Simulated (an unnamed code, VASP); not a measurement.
Al2Cu: VASP and the unnamed code over several settings

```
Cu Al
1.0
    -2.04378    2.04378    2.86998
     2.04378   -2.04378    2.86998
     2.04378    2.04378   -2.86998
Cu Al
1 2
Direct
  0.50000 0.50000 0.00000
  0.25000 0.75000 0.50000
  0.75000 0.25000 0.50000
```

The cell comes from a database or a generator and needn't be the stable form of this composition.

Single points on this cell with VASP 6.6.1 and the unnamed code. Each row is one pair of runs. Alike in all rows: spin: off; k mesh: 9 × 9 × 9; smearing: fermi-dirac, width 0.05 eV.

```tsv
level	VASP's potentials, cutoff	unnamed code's potentials, cutoff	gap on the k mesh at the Fermi level (eV), VASP	gap on the k mesh at the Fermi level (eV), the unnamed code	pressure (GPa), VASP	pressure (GPa), the unnamed code	largest component of the traceless stress (GPa), VASP	largest component of the traceless stress (GPa), the unnamed code
PBE	VASP PAW PBE potentials, release 64 (Cu, Al), 520 eV	unnamed-code PAW, 420 eV	none	none	1.0	0.9	0.09	0.10
LDA	VASP PAW LDA potentials, release 64 (Cu, Al), 520 eV	unnamed-code PAW, 420 eV	none	none	-4.5	-5.0	0.11	0.11
r2SCAN	VASP PAW PBE potentials, release 64 (Cu, Al), 520 eV	unnamed-code PAW, 500 eV	?	none	?	-1.7	?	0.12
```

Task: Fill in what VASP gave in row 3.

Result: gap on the k mesh at the Fermi level (eV): none; pressure (GPa): -1.8; largest component of the traceless stress (GPa): 0.10.

A gap of «none» marks a metal or a gap that the smearing closes.

Caveats: the PAW data sets were made with another functional, which shifts forces and pressure a little (VASP); the PAW data sets come from PBE, with cores solved anew for the run's functional, which leaves a small shift of forces and pressure (unnamed code).

Wall times: PBE single point in the unnamed code, 1.4 s on 2 threads; LDA single point in the unnamed code, 3 s on 2 threads; r2SCAN single point in the unnamed code, 5.4 s on 2 threads. They ran on various Arm Neoverse and Intel Xeon processors. Each time covers all that its run computed. The hosts were shared, so the times are rough. The unnamed code was a development build.
